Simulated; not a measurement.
## TaRu (Pm-3m), symmetry broken, then relaxed

Method: DFT r2SCAN, scalar-relativistic, plane waves, PAW. The runs took a 500 eV cutoff, a Γ-centred 10×10×6 mesh and Gaussian smearing (0.15 eV). Spin–orbit coupling is left out, which can shift energies with elements as heavy as these. No spin polarisation. Energies are free energies at this smearing, counted from the undisturbed cell; pressure is positive in compression.

The undisturbed cell (relaxed at this level; it needn't be the usual structure):

```
Ta Ru
1.0
     3.15486    0.00000    0.00000
     0.00000    3.15486    0.00000
     0.00000    0.00000    6.30973
Ta Ru
2 2
Direct
  0.50000 0.50000 0.25000
  0.50000 0.50000 0.75000
  0.00000 0.00000 0.50000
  0.00000 0.00000 0.00000
```

The atoms are displaced (Å, in the unstrained cell):

```
atom ux uy uz
 Ta1   0.023   0.009  -0.010
 Ta2  -0.023  -0.009   0.010
 Ru3   0.025   0.041   0.015
 Ru4  -0.025  -0.041  -0.015
```

The atoms are then relaxed in that fixed cell.

**Question.** Does the relaxation return to the undisturbed structure?

**Answer.** No. It ends 0.2 meV/atom below it, nearly level but in another symmetry or volume. The disturbance itself cost 1.4 meV/atom. The final space group reads Cmcm (tolerance 0.05 Å) and the volume changes by 0.00 %.

Final structure:

```
CELL_PARAMETERS angstrom
3.15486 0.00000 0.00000
0.00000 3.15486 0.00000
0.00000 0.00000 6.30973
ATOMIC_POSITIONS crystal
Ta 0.50002 0.50001 0.25009
Ta 0.50000 0.50001 0.74992
Ru 0.00775 0.01173 0.49996
Ru 0.99223 0.98825 0.00002
```

The relaxation, step by step (energy from the first step):

```tsv
step	ΔE (meV/atom)	largest force component (eV/Å)	pressure (GPa)
1	0.0	0.163	n/a
2	-1.5	0.071	n/a
3	-1.6	0.014	n/a
4	-1.7	0.007	n/a
5	-1.7	0.009	n/a
```

Cost: 3 runs of about 5.6 core-minutes in all, on AMD EPYC 9R45 (Zen 5) (shared hosts).